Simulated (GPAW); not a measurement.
# SrFeO3 (Pm-3m) in GPAW: further runs, part 2 of 2

GPAW 26.7.0. Earlier steps stand in the parts before.

**3. Band structure, PBEsol+U, collinear spin, ferromagnetic start**

The input, run.py:

```python
from ase import Atoms
from ase.dft.bandgap import bandgap
from ase.io import write
from ase.units import GPa
from gpaw import GPAW, PW, setup_paths

setup_paths.insert(0, '.')

atoms = Atoms(['Sr', 'Fe', 'O', 'O', 'O'],
              cell=[[3.8288137933, 0.0, 0.0],
                    [0.0, 3.8288137933, 0.0],
                    [0.0, 0.0, 3.8288137933]],
              scaled_positions=[[0.0, 0.0, 0.0],
                                [0.5, 0.5, 0.5],
                                [0.5, 0.5, 0.0],
                                [0.5, 0.0, 0.5],
                                [0.0, 0.5, 0.5]],
              pbc=True)
atoms.set_initial_magnetic_moments([0.0, 3.0, 0.0, 0.0, 0.0])

calc = GPAW(mode=PW(800),
            xc='PBEsol',
            kpts={'size': (6, 6, 6), 'gamma': True},
            occupations={'name': 'fermi-dirac', 'width': 0.05},
            setups={'Fe': ':d,8.0'},
            nbands=33,
            convergence={'density': 1e-05, 'energy': 1e-05},
            maxiter=150,
            txt='gpaw.txt')
atoms.calc = calc
energy = atoms.get_potential_energy()
forces = atoms.get_forces()
stress = atoms.get_stress()
calc.write('gs.gpw')
write('result.traj', atoms)
print(f'Energy: {energy:.6f} eV')
print('Forces (eV/A):')
print(forces.round(4))
print('Stress (GPa):', (stress / GPa).round(3))
print('Moments:', calc.get_magnetic_moments().round(3))
print('Fermi level:', round(calc.get_fermi_level(), 4), 'eV')
print(f'Gap: {bandgap(calc)[0]:.4f} eV, direct: {bandgap(calc, direct=True)[0]:.4f} eV')

path = atoms.cell.bandpath('GXMGRX,MR', npoints=60, eps=1e-4)
bs_calc = calc.fixed_density(kpts=path, symmetry='off', nbands=48,
                             convergence={'bands': 'CBM+6.0', 'eigenstates': 1e-6}, txt='bands.txt')
bs = bs_calc.band_structure()
bs.write('bs.json')
print(f'Gap on the path: {bandgap(bs_calc)[0]:.4f} eV')
```

Potentials or basis: PAW data sets generated in the run's folder for this functional, pw.

Started as:

```bash
gpaw-setup -f PBEsol Fe O Sr
OMP_NUM_THREADS=1 python run.py
```

gpaw.txt:

```text
__  _  _
 | _ |_)|_||  |
 |__||  | ||/\| - 26.7.0

Input parameters:
  mode=PW(ecut=800.0),
  convergence={'density': 1e-05, 'energy': 1e-05},
  kpts=MonkhorstPack(size=(6, 6, 6), gamma=True),
  maxiter=150,
  nbands=33,
  occupations=Occupations(name='fermi-dirac', width=0.05),
  setups={'Fe': ':d,8.0'},
  xc=XC(name='PBEsol')

Diagonalizing LCAO Hamiltonian
Converting LCAO to pw mode
   .--------.
  /|        |
 * |        |
 | |        |
 |O|   Fe   |
 | .-O------.
 |/    O   /
 Sr-------*

Atoms  # Å, Bohr magnetons
|   | symbol |        x |        y |        z |    initial magnetic moments |
|---|--------|----------|----------|----------|-----------------------------|
| 0 |     Sr | 0.000000 | 0.000000 | 0.000000 | ( 0.0000,  0.0000,  0.0000) |
| 1 |     Fe | 1.914407 | 1.914407 | 1.914407 | ( 0.0000,  0.0000,  3.0000) |
| 2 |      O | 1.914407 | 1.914407 | 0.000000 | ( 0.0000,  0.0000,  0.0000) |
| 3 |      O | 1.914407 | 0.000000 | 1.914407 | ( 0.0000,  0.0000,  0.0000) |
| 4 |      O | 0.000000 | 1.914407 | 1.914407 | ( 0.0000,  0.0000,  0.0000) |

Unit cell  # Å
| periodic |        x |        y |        z |  lengths |    angles |
|----------|----------|----------|----------|----------|-----------|
|      yes | 3.828814 | 0.000000 | 0.000000 | 3.828814 | 90.000000 |
|      yes | 0.000000 | 3.828814 | 0.000000 | 3.828814 | 90.000000 |
|      yes | 0.000000 | 0.000000 | 3.828814 | 3.828814 | 90.000000 |

Number of symmetries: 48
Symmetry operations  # r_c * U_cc + t_c -> r_c
|    | kind |            matrix            |
|----|------|------------------------------|
|  0 |  E   |  1, 0, 0,  0, 1, 0,  0, 0, 1 |
|  1 |  σ   |  1, 0, 0,  0, 1, 0,  0, 0,-1 |
|  2 |  σ   |  1, 0, 0,  0, 0, 1,  0, 1, 0 |
|  3 |  C4  |  1, 0, 0,  0, 0, 1,  0,-1, 0 |
|  4 |  C4  |  1, 0, 0,  0, 0,-1,  0, 1, 0 |
|  5 |  σ   |  1, 0, 0,  0, 0,-1,  0,-1, 0 |
|  6 |  σ   |  1, 0, 0,  0,-1, 0,  0, 0, 1 |
|  7 |  C2  |  1, 0, 0,  0,-1, 0,  0, 0,-1 |
|  8 |  σ   |  0, 1, 0,  1, 0, 0,  0, 0, 1 |
|  9 |  C2  |  0, 1, 0,  1, 0, 0,  0, 0,-1 |
| 10 |  C3  |  0, 1, 0,  0, 0, 1,  1, 0, 0 |
| 11 |  S6  |  0, 1, 0,  0, 0, 1, -1, 0, 0 |
| 12 |  S6  |  0, 1, 0,  0, 0,-1,  1, 0, 0 |
| 13 |  C3  |  0, 1, 0,  0, 0,-1, -1, 0, 0 |
| 14 |  C4  |  0, 1, 0, -1, 0, 0,  0, 0, 1 |
| 15 |  S4  |  0, 1, 0, -1, 0, 0,  0, 0,-1 |
| 16 |  C3  |  0, 0, 1,  1, 0, 0,  0, 1, 0 |
| 17 |  S6  |  0, 0, 1,  1, 0, 0,  0,-1, 0 |
| 18 |  σ   |  0, 0, 1,  0, 1, 0,  1, 0, 0 |
| 19 |  C4  |  0, 0, 1,  0, 1, 0, -1, 0, 0 |
| 20 |  C2  |  0, 0, 1,  0,-1, 0,  1, 0, 0 |
| 21 |  S4  |  0, 0, 1,  0,-1, 0, -1, 0, 0 |
| 22 |  S6  |  0, 0, 1, -1, 0, 0,  0, 1, 0 |
| 23 |  C3  |  0, 0, 1, -1, 0, 0,  0,-1, 0 |
| 24 |  S6  |  0, 0,-1,  1, 0, 0,  0, 1, 0 |
| 25 |  C3  |  0, 0,-1,  1, 0, 0,  0,-1, 0 |
| 26 |  C4  |  0, 0,-1,  0, 1, 0,  1, 0, 0 |
| 27 |  σ   |  0, 0,-1,  0, 1, 0, -1, 0, 0 |
| 28 |  S4  |  0, 0,-1,  0,-1, 0,  1, 0, 0 |
| 29 |  C2  |  0, 0,-1,  0,-1, 0, -1, 0, 0 |
| 30 |  C3  |  0, 0,-1, -1, 0, 0,  0, 1, 0 |
| 31 |  S6  |  0, 0,-1, -1, 0, 0,  0,-1, 0 |
| 32 |  C4  |  0,-1, 0,  1, 0, 0,  0, 0, 1 |
| 33 |  S4  |  0,-1, 0,  1, 0, 0,  0, 0,-1 |
| 34 |  S6  |  0,-1, 0,  0, 0, 1,  1, 0, 0 |
| 35 |  C3  |  0,-1, 0,  0, 0, 1, -1, 0, 0 |
| 36 |  C3  |  0,-1, 0,  0, 0,-1,  1, 0, 0 |
| 37 |  S6  |  0,-1, 0,  0, 0,-1, -1, 0, 0 |
| 38 |  σ   |  0,-1, 0, -1, 0, 0,  0, 0, 1 |
| 39 |  C2  |  0,-1, 0, -1, 0, 0,  0, 0,-1 |
| 40 |  σ   | -1, 0, 0,  0, 1, 0,  0, 0, 1 |
| 41 |  C2  | -1, 0, 0,  0, 1, 0,  0, 0,-1 |
| 42 |  C2  | -1, 0, 0,  0, 0, 1,  0, 1, 0 |
| 43 |  S4  | -1, 0, 0,  0, 0, 1,  0,-1, 0 |
| 44 |  S4  | -1, 0, 0,  0, 0,-1,  0, 1, 0 |
| 45 |  C2  | -1, 0, 0,  0, 0,-1,  0,-1, 0 |
| 46 |  C2  | -1, 0, 0,  0,-1, 0,  0, 0, 1 |
| 47 |  i   | -1, 0, 0,  0,-1, 0,  0, 0,-1 |

BZ-sampling:
  Number of BZ points: 216
  Number of IBZ points: 20

  Monkhorst-Pack size: [6, 6, 6]
  Monkhorst-Pack shift: [0.08333333333333333, 0.08333333333333333, 0.08333333333333333]

K-points  # in reciprocal-cell coordinates
|     |                                coordinates |     weight |
[... 87 lines left out ...]

    Using partial waves for Fe as LCAO basis

  O:
    name:    Oxygen
    Z:       8.0
    valence: 6
    core:    2
    charge:  0.0  # [|e|]
    compensation charges:
      type: gauss
      rc: 0.21  # [Å]
      lmax: 2
    cutoffs:
      filter: 1.17  # [Å]
      core: 0.83  # [Å]
    projectors
    | kind |    occ | energy [eV] | rcut [Å] |
    |------|--------|-------------|----------|
    |   2s |  2.000 |     -23.808 |    0.688 |
    |   2p |  4.000 |      -8.972 |    0.598 |
    |    s |        |       3.404 |    0.688 |
    |    p |        |      18.239 |    0.598 |
    |    d |        |       0.000 |    0.619 |

    Using partial waves for O as LCAO basis

Reference energy: -127133.636055  # eV

eigensolver:
  PPCG
  Converge bands: occupied
  niter=2

density mixing:
  MSR1-Mixer
  Pratt-step length: 0.05
  Maximum mixing coefficient: 0.75
  Old densities: 10
  SVD Regularization: 0.005
  Good broyden scale: 1.0
  Trust region scale: 1.0
  Backstep threshold: 4.0
  History deletion threshold: 6.0
  Fourier metric: weight=20.0, sigma=0.015

occupation numbers:
  Fermi-Dirac:
    width: 0.0500  # eV

poisson solver:
  ecut: 6400.0  # eV

xc functional:
  name: PBEsol with 2 nearest neighbor stencil

convergence criteria:
- Maximum integral of absolute [dens]ity change: 1e-05 electrons / valence electron
- Maximum [total energy] change in last 3 cyles: 1e-05 eV / valence electron
- Maximum integral of absolute [eigenst]ate change: 4e-08 eV^2 / valence electron
maximum number of iterations: 150

SCF iterations
|iter     | |      energy | eigst |  dens |  magmom |
|---------|-|-------------|-------|-------|---------|
|iter:   1| |  -37.893299 | +0.27 |       |  +3.0065|
|iter:   2| |  -36.501673 | -1.74 | -0.76 |  +3.0561|
|iter:   3| |  -34.856018 | -1.01 | -0.82 |  +3.5150|
|iter:   4| |  -35.120628 | -2.54 | -1.29 |  +3.8113|
|iter:   5| |  -35.250442 | -2.59 | -1.44 |  +4.0763|
|iter:   6| |  -35.264458 | -3.48 | -2.02 |  +4.2139|
|iter:   7| |  -35.265418 | -3.99 | -2.41 |  +4.2454|
|iter:   8| |  -35.265279 | -5.19 | -2.83 |  +4.2506|
|iter:   9| |  -35.265279c| -6.48 | -3.46 |  +4.2508|
|iter:  10| |  -35.265283c| -7.31 | -4.01 |  +4.2497|
|iter:  11| |  -35.265295c| -7.85c| -4.30 |  +4.2478|
|iter:  12| |  -35.265300c| -7.63c| -4.66 |  +4.2470|
|iter:  13| |  -35.265300c| -8.50c| -5.35c|  +4.2469|

Converged in 13 steps
Energy contributions relative to reference atoms: (reference = -127133.636055)

Energy contributions:
  Kinetic:          48.199204
  Coulomb:         -42.031639
  Zero:              0.431033
  External:          0.000000
  Xc:              -41.853121
  Entropy:          -0.021555
  Spinorbit:         0.000000
  ----------------------------
  Free energy:     -35.276078
  Extrapolated:    -35.265300

dipole moment: (-25.767553, -25.767553, -25.767553)  # |e|*Ang

Total magnetic moment: (0.000000, 0.000000, 4.246942)

Local magnetic moments
|        x |        y |        z |
|----------|----------|----------|
| 0.000000 | 0.000000 | 0.003982 |  # Sr   0
| 0.000000 | 0.000000 | 4.185906 |  # Fe   1
| 0.000000 | 0.000000 | 0.000074 |  # O    2
| 0.000000 | 0.000000 | 0.000074 |  # O    3
| 0.000000 | 0.000000 | 0.000074 |  # O    4

Fermi level: 6.508
Eigenvalues  # (at kpt = [0.000, 0.000, 0.000])
| band index |      eig [eV] | occ [0-1] |      eig [eV] | occ [0-1] |
|------------|---------------|-----------|---------------|-----------|
|          0 |       -25.517 |     1.000 |       -25.513 |     1.000 |
|        ... |               |           |               |           |
|         11 |        -0.856 |     1.000 |         5.465 |     1.000 |
|         12 |         2.501 |     1.000 |         5.465 |     1.000 |
|         13 |         2.501 |     1.000 |         6.127 |     1.000 |
|         14 |         2.501 |     1.000 |         6.127 |     1.000 |
|         15 |         5.369 |     1.000 |         6.127 |     1.000 |
|         16 |         5.369 |     1.000 |         9.329 |     0.000 |
|         17 |         5.369 |     1.000 |         9.329 |     0.000 |
|         18 |         6.142 |     0.999 |         9.329 |     0.000 |
|         19 |         6.142 |     0.999 |         9.978 |     0.000 |
|         20 |         6.142 |     0.999 |         9.978 |     0.000 |
|         21 |        12.218 |     0.000 |        12.263 |     0.000 |
|         22 |        12.218 |     0.000 |        12.263 |     0.000 |
|         23 |        13.144 |     0.000 |        13.283 |     0.000 |
|         24 |        14.757 |     0.000 |        15.325 |     0.000 |
|         25 |        14.757 |     0.000 |        15.325 |     0.000 |
|        ... |               |           |               |           |
|         32 |        25.286 |     0.000 |        27.483 |     0.000 |

No gap
No difference between direct/indirect transitions

Forces  # eV/Ang
|        x |       y |       z |
|----------|---------|---------|
|  0.00000 | 0.00000 | 0.00000 |  # Sr   0
|  0.00000 | 0.00000 | 0.00000 |  # Fe   1
|  0.00000 | 0.00000 | 0.00000 |  # O    2
|  0.00000 | 0.00000 | 0.00000 |  # O    3
| -0.00000 | 0.00000 | 0.00000 |  # O    4

Stress tensor  # eV/Ang^3
|         x |         y |         z |
|-----------|-----------|-----------|
| -0.062731 | -0.000000 |  0.000000 |
| -0.000000 | -0.062731 |  0.000000 |
|  0.000000 |  0.000000 | -0.062731 |

# Writing to gs.gpw (mode='')
```

Results:

| Quantity | Value |
| --- | --- |
| Free energy | -35.2761 eV |
| Pressure | 10.1 GPa |
| Band gap along the path | none (metal or under the smearing width) |
| Net moment | 4.25 μB per cell |
| Site moments | Sr +0.00; Fe +4.19; O +0.00 μB |

Levels at the corners of the path, in eV from the Fermi level:
Spin up:
```
point  band 16  band 17  band 18  band 19  band 20  band 21  band 22  band 23
    Γ    -1.14    -1.14    -1.14    -0.37    -0.37    -0.37     5.71     5.71
    X    -2.00    -1.28    -1.07    -1.07    -0.91    -0.91     7.75     7.97
    M    -1.61    -1.61    -1.55    -1.55     0.02     1.35     8.49     8.72
    Γ    -1.14    -1.14    -1.14    -0.37    -0.37    -0.37     5.71     5.71
    R    -2.06     0.11     0.11     0.11     1.37     1.37     7.30     7.30
    X    -2.00    -1.28    -1.07    -1.07    -0.91    -0.91     7.75     7.97
    M    -1.61    -1.61    -1.55    -1.55     0.02     1.35     8.49     8.72
    R    -2.06     0.11     0.11     0.11     1.37     1.37     7.30     7.30
```
Spin down:
```csv
point,band 13,band 14,band 15,band 16,band 17,band 18,band 19,band 20
Γ,-1.04,-0.38,-0.38,-0.38,2.82,2.82,2.82,3.47
X,-1.97,-1.91,-0.91,-0.91,2.99,3.48,4.33,4.33
M,-2.54,-1.45,-1.45,0.12,4.09,4.34,4.34,4.67
Γ,-1.04,-0.38,-0.38,-0.38,2.82,2.82,2.82,3.47
R,-3.32,0.21,0.21,0.21,4.84,4.84,4.84,6.79
X,-1.97,-1.91,-0.91,-0.91,2.99,3.48,4.33,4.33
M,-2.54,-1.45,-1.45,0.12,4.09,4.34,4.34,4.67
R,-3.32,0.21,0.21,0.21,4.84,4.84,4.84,6.79
```

Caveat: a cell with one magnetic atom can't hold antiferromagnetic order, which such compounds often take. The state reached can hang on the start; a lower one may exist.
